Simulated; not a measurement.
Pressure series of ScCuO2 (R-3m)

```
CELL_PARAMETERS angstrom
1.60791 0.92833 5.67695
-1.60791 0.92833 5.67695
0.00000 -1.85665 5.67695
ATOMIC_POSITIONS crystal
Sc 0.50000 0.50000 0.50000
Cu 0.00000 0.00000 0.00000
O 0.10696 0.10696 0.10696
O 0.89304 0.89304 0.89304
```

This is the zero-pressure cell under r²SCAN. Cell and atoms are relaxed by PAW (default files of the program, cutoff 500 eV, stress met within about 0.05 GPa) at each pressure, in this structure whether or not another phase would take over; P is the pressure reached, less that of this cell (which was relaxed on a denser, smeared mesh). Levels come from r²SCAN, PAW on the program's default frozen-core files (fitted under PBE), scalar-relativistic; k mesh 8×8×8, fixed occupations, cutoff 500 eV. Conduction levels are in eV over the valence top (at L), at fixed fractional wave vectors.

```
P (GPa)    V/V₀     c/a  L (oblique)      Γ  F (oblique)  T ∥ z
  -2.00  1.0145  5.2732        2.472  2.815        3.349  3.613
   0.00  1.0000  5.2960        2.466  2.836        3.361  3.649
   2.00       ?       ?            ?      ?            ?      ?
   4.00  0.9738  5.3406        2.447  2.870        3.374  3.713
   7.00  0.9561  5.3723        2.429  2.890        3.377  3.755
  10.00  0.9398  5.4032        2.408  2.905        3.375  3.792
  15.00  0.9152  5.4524        2.368  2.921        3.363  3.846
```

Question: Fit the third-order Birch-Murnaghan equation to the rows shown.

Answer: With f = [(V₀/V)^(2/3) − 1]/2, the normalised pressure F = P/[3f(1 + 2f)^(5/2)] is 143.2 GPa at f = -0.0048, 142.5 GPa at f = 0.0089, 142.4 GPa at f = 0.0152, 142.2 GPa at f = 0.0211, 141.8 GPa at f = 0.0304. The line F = B₀[1 + (3/2)(B′ − 4)f] gives B₀ = 143.0 GPa and B′ = 3.8.

Question: What are the volume deformation potentials and pressure coefficients of these levels at zero pressure?

Answer: 

```
      level  dE/dlnV (eV)  dE/dP = −(dE/dlnV)/B₀ (meV/GPa)  mean slope up to 4.0 GPa (meV/GPa)
L (oblique)          0.56                             -3.9                                -4.8
          Γ         -1.42                              9.9                                 8.5
F (oblique)         -0.70                              4.9                                 3.3
      T ∥ z         -2.47                             17.3                                16.0
```

dE/dlnV is the slope of a cubic fit in ln V at V₀. The last column is read from two rows and shows how the slope bends with pressure.

Question: Fill the row at 2.00 GPa.

Answer: The fits give V/V₀ = 0.9865 and L (oblique) = 2.457 eV. Computed: V/V₀ = 0.9865, c/a = 5.3187, L (oblique) = 2.457, Γ = 2.854, F (oblique) = 3.369, T ∥ z = 3.683.

Keep in mind: no other phase was computed; many crystals of this kind change structure within this range, and rows or crossings beyond such a change describe a metastable lattice; frozen-core PAW files fitted under PBE, their cores solved anew for the functional of the run; semilocal gaps are low, and the spacing of valleys can be off by tenths of an eV; levels are read at fixed fractional k, so an edge that moves off these points is missed.

Cost: 14 timed runs behind this (inputs of 4 atoms) took 12 s to 3.2 min of wall time each (median 32 s), on one thread of Arm Neoverse V2. Launch command: `dft run input.yaml --threads 1 --pin off --max-ram 3072MiB --backend cpu --events-out ev --progress --plain --runs-dir out`. The hosts were shared, and the program was a development build.
